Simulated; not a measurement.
# GeS: the effect of functional

The system is GeS.

```
Ge S
1.0
     1.93412   -5.52900    0.00000
     1.93412    5.52900    0.00000
     0.00000    0.00000    3.86175
Ge S
2 2
Cartesian
  1.9341 3.9997 0.9654
  1.9341 -3.9997 2.8963
  1.9341 1.6487 0.9654
  1.9341 -1.6487 2.8963
```

Measurements of this composition are mostly on another form, of space group No. 62.

Alike in all runs:

| Property | Result |
| --- | --- |
| Program | unnamed code |
| Task | band structure |
| Potentials or basis | all-electron LAPW, scalar-relativistic |
| Basis error allowed | 0.002 eV/atom |
| k mesh | 7 × 7 × 7 |
| Occupations | fermi-dirac, width 0.05 eV |
| Spin | no spin polarisation |

| functional | cutoff | gap on the mesh (eV) | pressure (GPa) | largest force (eV/Å) |
| --- | --- | --- | --- | --- |
| PBE | 249 eV (chosen from the basis error) | 0.79 | 1.6 | 0.25 |
| LDA | 250 eV (chosen from the basis error) | 0.72 | -3.4 | 0.09 |
| PBEsol | 249 eV (chosen from the basis error) | ? | ? | ? |
| r2SCAN | 249 eV (chosen from the basis error) | 0.94 | 0.1 | 0.01 |

What does the run with functional PBEsol give?

gap on the mesh 0.72 eV; pressure -1.8 GPa; largest force 0.17 eV/Å.

Caveats: the mesh misses the band edges, which the band path finds closer together.

Wall times with 4 atoms in the input: LDA band structure, 57 s; PBEsol band structure, 63 s; PBE band structure, 65 s; r2SCAN band structure, 69 s. They ran on 2 threads of Intel Xeon at 2.5 GHz (Skylake/Cascade Lake). Each time covers all that its run computed. The hosts were shared with other jobs. The program was a development build.
